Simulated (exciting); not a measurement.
The system is RbCl.

```
Rb Cl
1.0
     3.93597    0.00000    0.00000
     0.00000    3.93597    0.00000
     0.00000    0.00000    3.93597
Rb Cl
1 1
Direct
  0.00000 0.00000 0.00000
  0.50000 0.50000 0.50000
```

Measurements of this composition are mostly on another form, of space group No. 225.

Base run:

| Quantity | Value |
| --- | --- |
| Program | exciting sodium |
| Functional | PBE |
| Potentials or basis | all-electron LAPW+lo, shipped species files, valence relativity iora* |
| rgkmax | 7.5 |
| k mesh | 7 × 7 × 7 |
| Occupations | gaussian, width 0.02 eV |
| Spin | no spin polarisation |

Its results: band gap on the k mesh 5.01 eV, indirect (least direct gap 5.08 eV).

Problem. The run is repeated on the same cell with these changes: functional from PBE to LDA. What comes out?

Solution. Band gap on the k mesh 4.55 eV, indirect (least direct gap 4.63 eV).

Caveats: an odd mesh through Γ misses points on the zone boundary, where band edges often lie.

Wall-clock times with 2 atoms in the input: LDA single point, 77 s; PBE single point, 1.7 min. They ran on one thread of Arm Neoverse V2. Launch command: `OMP_NUM_THREADS=1 exciting_smp`. The times give a sense of scale, and aren't a controlled comparison. The hosts were shared with other jobs.
